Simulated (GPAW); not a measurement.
ScGa3:

```
Ga Sc
1.0
     4.09500    0.00000    0.00000
     0.00000    4.09500    0.00000
     0.00000    0.00000    4.09500
Ga Sc
3 1
Direct
  0.50000 0.50000 0.00000
  0.50000 0.00000 0.50000
  0.00000 0.50000 0.50000
  0.00000 0.00000 0.00000
```

* Program: GPAW 26.7.0
* Task: relaxation of cell and atoms
* Functional: PBEsol
* Dispersion: D4
* Potentials or basis: PAW data sets generated in the run's folder for this functional
* Cutoff: 600 eV
* Basis: pw
* k mesh: 7 × 7 × 7
* Occupations: fermi-dirac, width 0.05 eV
* Spin: no spin polarisation

At the start: pressure -4.8 GPa; volume 17.17 Å³/atom.

Question: How do energy, volume and symmetry change on relaxing?

Answer: Over 15 steps the energy falls by 17.8 meV/atom and the volume is 16.09 Å³/atom (-6.3 %); space group Pm-3m (No. 221, to 0.05 Å).

Step by step:
| step | energy change (eV) | largest force (eV/Å) | pressure (GPa) | volume (Å³) |
| --- | --- | --- | --- | --- |
| 1 | 0.0000 | 0.0000 | -4.84 | 68.67 |
| 2 | -0.0080 | 0.0000 | -4.60 | 68.40 |
| 3 | -0.0224 | 0.0000 | -4.10 | 67.89 |
| 4 | -0.0400 | 0.0000 | -3.35 | 67.15 |
| 5 | -0.0567 | 0.0000 | -2.34 | 66.26 |
| 6 | -0.0681 | 0.0000 | -1.07 | 65.25 |
| 7 | -0.0711 | 0.0000 | 0.38 | 64.21 |
| 8 | -0.0711 | 0.0000 | 0.37 | 64.21 |
| 9 | -0.0711 | 0.0000 | 0.36 | 64.22 |
| 10 | -0.0711 | 0.0000 | 0.34 | 64.24 |
| 11 | -0.0711 | 0.0000 | 0.32 | 64.25 |
| 12 | -0.0712 | 0.0000 | 0.28 | 64.28 |
| 13 | -0.0712 | 0.0000 | 0.25 | 64.30 |
| 14 | -0.0712 | 0.0000 | 0.21 | 64.33 |
| 15 | -0.0712 | 0.0000 | 0.16 | 64.36 |

Final structure:
```xyz
4
Lattice="4.0075 0.0000 0.0000 0.0000 4.0075 0.0000 0.0000 0.0000 4.0075" Properties=species:S:1:pos:R:3 pbc="T T T"
Ga    2.0038    2.0038    0.0000
Ga    2.0038    0.0000    2.0038
Ga    0.0000    2.0038    2.0038
Sc    0.0000    0.0000    0.0000
```

Caveat: the real-space grid changes only in steps as the cell moves; pairwise dispersion overbinds metals, which lowers pressure and volume.

Time and hardware: the PBEsol+D4 cell relaxation behind this (4 atoms in its input) needed 4 min of wall time on one thread of Arm Neoverse V1. The host was shared with other jobs.
